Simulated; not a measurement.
**TiAu: frozen-core PAW against all-electron methods**

```
Ti Au
1.0
     3.32226    0.00000    0.00000
     0.00000    3.32226    0.00000
     0.00000    0.00000    6.10292
Ti Au
2 2
Direct
  0.00000 0.50000 0.86450
  0.50000 0.00000 0.13550
  0.00000 0.50000 0.36034
  0.50000 0.00000 0.63966
```

Atom numbers follow the list: Ti1, Ti2, Au3, Au4.

The cell is the one relaxed in the Materials Project (mp-998972), not relaxed further here; entries there can be hypothetical.

Spin–orbit coupling is left out, though it moves levels of the heavy atoms by tenths of an eV or more.

Levels of theory: DFT, PBE, PAW with the program's default frozen-core files, scalar-relativistic; DFT, PBE, all-electron LAPW, scalar-relativistic.

For PAW: a Γ-centred 12×12×7 k mesh, Fermi–Dirac smearing of 0.08 eV, cutoff 420 eV, no spin polarisation. LAPW targets a basis error of 0.5 meV/atom. The runs share mesh, smearing and spin set-up. Plane-wave (PAW) pressures include the program's estimate of the Pulay term.

Stress and pressure are positive in compression.

Levels count from the Fermi level.

PAW results:

| quantity | PAW |
| --- | --- |
| pressure (GPa) | 2.86 |
| stress xx (GPa) | 3.11 |
| stress zz (GPa) | 2.36 |
| force on Ti1, z (eV/Å) | 0.111 |
| force on Au3, z (eV/Å) | -0.027 |
| highest filled level at Γ (eV) | -0.908 |
| lowest empty level at Γ (eV) | 0.504 |
| highest filled level at Z (eV) | -0.710 |
| lowest empty level at Z (eV) | 0.654 |
| highest filled level at X (eV) | -0.877 |
| lowest empty level at X (eV) | 0.226 |

Question: What does all-electron LAPW give for the same quantities?

Answer: 
```tsv
quantity	LAPW
pressure (GPa)	2.83
stress xx (GPa)	3.09
stress zz (GPa)	2.33
force on Ti1, z (eV/Å)	0.110
force on Au3, z (eV/Å)	-0.027
highest filled level at Γ (eV)	-0.908
lowest empty level at Γ (eV)	0.504
highest filled level at Z (eV)	-0.710
lowest empty level at Z (eV)	0.654
highest filled level at X (eV)	-0.877
lowest empty level at X (eV)	0.225
```

Time and hardware: of two timed runs behind this (inputs of 4 atoms), the shorter took 58 s of wall time and the longer 5 min, on one thread (processor not recorded). Launch command: `dft run input.yaml --threads 1 --pin off --max-ram 3072MiB --backend cpu --events-out ev --progress --plain --runs-dir out`. The program was a development build.
